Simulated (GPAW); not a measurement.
# AgPd: phonons with revPBE+D4

Crystal: AgPd.

```
Ag Pd
1.0
     1.41194    0.81519    4.63436
    -1.41194    0.81519    4.63436
     0.00000   -1.63037    4.63436
Ag Pd
1 1
Direct
  0.00000 0.00000 0.00000
  0.50000 0.50000 0.50000
```

The cell comes from a database or a generator and needn't be the stable form of this composition.

```yaml
Program: GPAW 26.7.0
Task: phonons
Functional: revPBE
Dispersion: D4
Potentials_or_basis: the program's PAW data sets (release 1.2.1) made for this functional
Cutoff: 510 eV
Basis: pw
k_mesh: 7 × 7 × 7
Occupations: fermi-dirac, width 0.05 eV
Spin: no spin polarisation
Maxiter: 150
Convergence: density=1e-06 eigenstates=1e-09
Supercell: 1 × 1 × 1
Supercell_k_mesh: 7 × 7 × 7
Displacement: 0.02
Relaxed_first: cell
Ecut_relax: 600
```

```
Relaxed volume                         : 15.78 Å³/atom
Relaxed cell                           : a = 4.893 Å, b = 4.893 Å, c = 4.893 Å, α = 33.37°, β = 33.37°, γ = 33.37°
Space group after relaxing (to 0.05 Å) : R-3m (No. 166)
Pressure after relaxing                : 0.0 GPa
Band gap on the k mesh                 : none (metal or under the smearing width)
Highest phonon frequency at Γ          : 215 cm⁻¹
Dispersion energy per atom             : -0.900 eV
```

Stress tensor (GPa, compression positive):
```
-0.05  0.00  0.00
 0.00 -0.05  0.00
 0.00  0.00  0.04
```

Final structure:
```yaml
crystal:
  lattice:
    - [1.40493, 0.81114, 4.61660]
    - [-1.40493, 0.81114, 4.61660]
    - [0.00000, -1.62228, 4.61660]
  atoms:
    - { symbol: Ag, position: [0.00000, 0.00000, 0.00000] }
    - { symbol: Pd, position: [0.50000, 0.50000, 0.50000] }
```

Levels at points of the mesh, in eV from the Fermi level:
```tsv
k point	band 15	band 16	band 17	band 18	band 19	band 20
(0.00, 0.00, 0.00)	-2.09	-0.70	-0.70	0.33	5.58	16.27
```

Phonon frequencies in cm⁻¹ (negative: imaginary):
```tsv
q point	frequencies
(0.000, 0.000, 0.000)	0 0 0 93 93 215
```

Run time: 11 min on 1 thread of Arm Neoverse V1, on a shared host, peak memory 0.36 GiB.

Caveat: the k mesh is coarse (spacing up to 0.37 Å⁻¹), so the values aren't converged; the cutoff is short for stress and forces, so pressures can be off by a GPa or more; pairwise dispersion overbinds metals, which lowers pressure and volume; the program warned that so skewed a cell can give wrong results.
